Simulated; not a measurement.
NiPt:

```
Pt Ni
1.0
     2.70994    0.00000    0.00000
     0.00000    2.70994    0.00000
     0.00000    0.00000    3.57832
Pt Ni
1 1
Direct
  0.00000 0.00000 0.00000
  0.50000 0.50000 0.50000
```

The cell comes from a database or a generator and needn't be the stable form of this composition.

Base run:

```yaml
Program: an electronic-structure code
Functional: LDA
Potentials_or_basis: all-electron LAPW, scalar-relativistic
Cutoff: 291 eV
Density_cutoff: 1165 eV
Basis_error_allowed: 0.001 eV/atom
k_mesh: 10 × 10 × 8
Occupations: fermi-dirac, width 0.05 eV
Spin: collinear spin, ferromagnetic start
Starting_moments: "[0.0, 1.0] μB"
```

Its results: pressure -11.9 GPa; net moment 1.00 μB per cell; site moments Pt +0.33; Ni +0.69 μB.

Question: The run is repeated on the same cell with these changes: functional from LDA to r2SCAN. What comes out?

Answer: Pressure 0.0 GPa; net moment 1.37 μB per cell; site moments Pt +0.42; Ni +1.01 μB.

Not every run made on this cell is shown here.

Time and hardware: of two timed runs behind this (inputs of 2 atoms), the shorter took 2.3 min of wall time and the longer 2.6 min, on 2 threads of Intel Xeon Platinum 8259CL (Skylake/Cascade Lake) or Intel Xeon at 2.5 GHz (Skylake/Cascade Lake). The hosts were shared, so the times are rough. The program was a development build.
